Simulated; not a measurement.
**TiSe2: equation of state with PBE**

TiSe2:

```
Se Ti
1.0
     3.53600    0.00000    0.00000
    -1.76800    3.06227    0.00000
     0.00000    0.00000    6.00400
Se Ti
2 1
Cartesian
  1.7680 1.0208 4.4718
  0.0000 2.0415 1.5322
  0.0000 0.0000 0.0000
```

```yaml
Program: an electronic-structure code
Task: equation of state
Functional: PBE
Potentials_or_basis: built-in PAW
Cutoff: 420 eV
Density_cutoff: 1680 eV
k_mesh: 9 × 9 × 5
Occupations: fermi-dirac, width 0.05 eV
Spin: no spin polarisation
```

| Quantity | Value |
| --- | --- |
| Equilibrium volume | 22.06 Å³/atom |
| Bulk modulus at fixed shape and positions | 79 GPa |
| Pressure derivative of the bulk modulus | 4.1 |

Energy against volume, from the lowest point:
```
volume (Å³/atom)  energy (meV/atom)
          20.371              36.56
          20.804              19.46
          21.237               8.02
          21.671               1.70
          22.104               0.00
          22.538               2.48
          22.971               8.73
```

All runs of the series together: 37 s on 2 threads of Intel(R) Xeon(R) Processor @ 2.50GHz (Skylake/Cascade Lake), with other jobs on the host.

Caveat: the cell was scaled at fixed shape and fractional positions, which overstates the stiffness of a crystal with free parameters, most of all of layers and chains; this functional lacks dispersion, which binds the layers, so the pressure and a relaxed spacing across them are unreliable.
